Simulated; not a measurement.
Computed with an electronic-structure code, DFT PBE, scalar-relativistic, plane waves, PAW. Settings: cutoff 420 eV, Γ-centred meshes spaced at most about 0.3 Å⁻¹, and about 0.25 Å⁻¹ or finer for metals (2π included), Gaussian smearing. No spin polarisation.

These are static total energies at zero pressure.

Question: Which of these relaxed structures of ZrSiRu is the lowest in energy?
A. Space group I4mm (No. 107), tetragonal, a = 3.045 Å, c = 10.320 Å. Around Zr lie 4 Ru at 2.93 Å, 4 Si at 2.94 Å, 4 Zr at 3.05 Å, 1 Si at 3.16 Å and 1 Ru at 3.18 Å; Si has 4 Ru at 2.46 Å, 4 Zr at 2.94 Å, 4 Si at 3.05 Å and 1 Zr at 3.16 Å; Ru is surrounded by 4 Si at 2.46 Å, 4 Zr at 2.93 Å, 4 Ru at 3.05 Å and 1 Zr at 3.18 Å.
B. Space group P-62m (No. 189), hexagonal, a = 6.698 Å, c = 3.715 Å. Zr is surrounded by 5 Si at 2.74–2.78 Å, 6 Ru at 2.94–3.05 Å, 4 Zr at 3.49 Å and 2 Zr at 3.72 Å; Si on a site of symmetry -62m is surrounded by 6 Ru at 2.48 Å and 3 Zr at 2.78 Å; Si on a site of symmetry -6 has 3 Ru at 2.58 Å and 6 Zr at 2.74 Å; Ru is surrounded by 4 Si at 2.48–2.58 Å, 2 Ru at 2.84 Å and 6 Zr at 2.94–3.05 Å.

Answer: B. The other, A, lies 0.31 eV/atom higher. Counting Si atoms around Ru and Zr (those within 1.25 times the shortest such distance or 1.15 times the sum of covalent radii): B has Zr 5, Ru 4; A has Zr 5, Ru 4. Origin: A, invented; B, reached from a cell as deposited in COD, among other starts.

Cells relaxed within their symmetry can be saddle points. Some structure types and database cells were kept out of the candidates from the start, so a known form may be missing.
